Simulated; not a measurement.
CrAgS2 under changes of volume

One of the cells (18.080 Å³/atom); the others are scaled copies at fixed shape and fractional positions:

```xyz
4
Lattice="1.7487 1.0096 6.8270 -1.7487 1.0096 6.8270 0.0000 -2.0192 6.8270" Properties=species:S:1:pos:R:3 pbc="T T T"
Ag    0.0000    0.0000   17.2860
Cr    0.0000    0.0000    0.0000
S     0.0000    0.0000    5.4459
S     0.0000    0.0000   14.9245
```

- Program: an electronic-structure code
- Functional: PBEsol
- Potentials or basis: all-electron LAPW, scalar-relativistic
- Cutoff: 288 eV (chosen from the basis error)
- Basis error allowed: 0.001 eV/atom
- k mesh: 9 × 9 × 9
- Occupations: fermi-dirac, width 0.05 eV
- Spin: collinear spin, ferromagnetic start
- Starting moments: [0.0, 3.0, 0.0, 0.0] μB

| volume (Å³/atom) | energy over the lowest point (meV/atom) | pressure (GPa) | gap on the mesh (eV) | largest force (eV/Å) |
| --- | --- | --- | --- | --- |
| 16.995 | 2.44 | 2.2 | 0.39 | 0.545 |
| 17.357 | 0.00 | 0.0 | 0.48 | 0.502 |
| 17.718 | 2.29 | -2.0 | 0.56 | 0.526 |
| 18.080 | 8.79 | -3.7 | 0.64 | 0.577 |
| 18.441 | ? | ? | ? | ? |
| 18.803 | 32.61 | -6.7 | 0.72 | 0.668 |
| 19.164 | 49.13 | -7.9 | 0.69 | 0.709 |

**Question.** What does the run at 18.441 Å³/atom give?

**Answer.** Energy over the lowest point 19.03 meV/atom; pressure -5.3 GPa; gap on the mesh 0.71 eV; largest force 0.624 eV/Å.

Worked out: A Birch-Murnaghan fit of order 3 (a polynomial in V^(-2/3)) to the other rows has its minimum at 17.36 Å³/atom with B0 = V·E''(V) = 100 GPa and B' = 4.6 at fixed shape and positions, which overstates the stiffness. It gives 19.02 meV/atom at 18.441 Å³/atom, against the run's 19.03, and -dE/dV = -5.3 GPa, against -5.3. A parabola through the other rows of the gap, of slope 1.64 eV per unit of ln V there, gives 0.68 eV, against the run's 0.71.

Energies are extrapolated to zero smearing.

Caveats: an odd mesh through Γ misses points on the zone boundary, where band edges often lie; a cell with one magnetic atom can't hold antiferromagnetic order, which such compounds often take. Spin-orbit coupling on Ag is left out.

Cost: 7 timed runs behind this (PBEsol single point; inputs of 4 atoms) took 72 to 86 s of wall time each (median 75 s), on 4 threads of Arm Neoverse V2. Launch command: `dft run input.yaml --threads 4 --pin off --max-ram 12288MiB --backend cpu --events-out ev --progress --plain --runs-dir out`. The hosts were shared, and the program was a development build.
